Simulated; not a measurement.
Density of states of In3GaN4 (P3m1, a = 3.455 Å, b = 3.455 Å, c = 11.249 Å, α = 90.00°, β = 90.00°, γ = 120.00°), in states per eV and primitive cell, averaged over bins of 0.5 eV. The calculation used an electronic-structure code, DFT r2SCAN, scalar-relativistic, plane waves, PAW.

Settings: cutoff 500 eV, Γ-centred mesh 12×12×4 on the computed 8-atom cell, Gaussian smearing of 0.01 eV; no spin polarisation.

The cell is relaxed at this level. The states (both spins) are summed by tetrahedra on a 18×18×6 mesh at the self-consistent density. Energies are bin centres; the table starts no lower than −8 eV and ends at 6 eV, or lower where the solved bands end.

The gap is 0.28 eV at this level, with the zero inside it.

```csv
E − E_F (eV),total,N 2p,In 5p,In 5s,N 2s
-6.10,2.23,1.17,0.13,0.15,0.04
-5.60,3.85,2.13,0.34,0.83,0.08
-5.10,4.18,2.34,0.33,1.05,0.19
-4.60,2.77,1.53,0.28,0.49,0.22
-4.10,1.87,1.08,0.23,0.20,0.14
-3.60,3.48,2.20,0.49,0.26,0.14
-3.10,3.64,2.46,0.51,0.18,0.11
-2.60,4.50,3.24,0.59,0.15,0.09
-2.10,6.00,4.61,0.76,0.12,0.07
-1.60,7.51,6.12,0.81,0.09,0.06
-1.10,5.08,4.32,0.44,0.04,0.02
-0.60,2.53,2.26,0.14,0.01,0.01
-0.10,0.36,0.33,0.01,0.00,0.00
0.40,0.01,0.00,0.00,0.00,0.00
0.90,0.06,0.02,0.00,0.01,0.01
1.40,0.15,0.05,0.02,0.03,0.03
1.90,0.27,0.10,0.04,0.05,0.06
2.40,0.49,0.16,0.09,0.08,0.11
2.90,0.83,0.24,0.17,0.12,0.19
3.40,1.88,0.39,0.44,0.28,0.40
3.90,2.61,0.48,0.72,0.40,0.52
4.40,2.81,0.52,0.82,0.42,0.49
4.90,3.04,0.58,0.97,0.45,0.40
5.40,2.89,0.61,0.87,0.45,0.26
```

The columns after the total are the main Löwdin projections on the occupied valence shells of the potentials; 4 others are left out. The rest of the total lies in those, in shells that are empty in the free atom, which aren't projected, and between the atoms.

Whether In3GaN4 exists in this form wasn't checked.

Cost: 1 run of about 6.7 core-minutes, on Arm Neoverse V2 (shared hosts).